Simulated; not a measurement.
Which way does K2Se + Na2Te ⇌ K2Te + Na2Se run?

Plane-wave DFT with scalar-relativistic PAW potentials, cutoff 420 eV, Γ-centred meshes chosen by cell and gap, Gaussian smearing with energies taken to zero width. Every cell was relaxed (cell and atoms) in a run of its own, within the symmetry of its start. Functional: PBEsol.

Total energies hold large constants for each element; a whole number of eV per atom of each element is taken off below, which cancels in a balanced reaction.

| compound | lowest structure computed | structures tried | V (Å³/atom) | gap on mesh (eV) | E (eV per formula unit, common shift removed) |
| --- | --- | --- | --- | --- | --- |
| K2Se | Fm-3m | 1 | 36.72 | 2.11 | -3.5315 |
| Na2Te | Fm-3m | 1 | 31.59 | 2.03 | -1.9608 |
| K2Te | Fm-3m | 1 | 44.11 | 2.17 | -2.5764 |
| Na2Se | Fm-3m | 1 | 25.88 | 2.00 | -3.0769 |

Q: Work out the reaction energy at 0 K.

A: ΔE = E(K2Te) + E(Na2Se) − E(K2Se) − E(Na2Te) = -0.161 eV, or -16 kJ per mole of reaction (-27 meV/atom). The right side is lower: K takes Te and Na takes Se. The smaller cation ends with the smaller anion, the pairing that gives the greater sum of ionic lattice energies, which go as 1/(r₊ + r₋). All four are computed as solids; where they are solids at ordinary conditions entropy changes little. A lower structure that wasn't tried would shift the value, and mixed crystals may lie lower than either side.

Spin-orbit coupling is left out, which matters for the bands of heavy elements.

Run times: 4 timed runs behind this (PBEsol cell relaxation; inputs of 3 atoms) took 2.7 to 8.3 s of wall time each, on 1 to 4 threads of Arm Neoverse V1 or Arm Neoverse V2 (where recorded). Some hosts were shared, so the times are rough. The program was a development build.
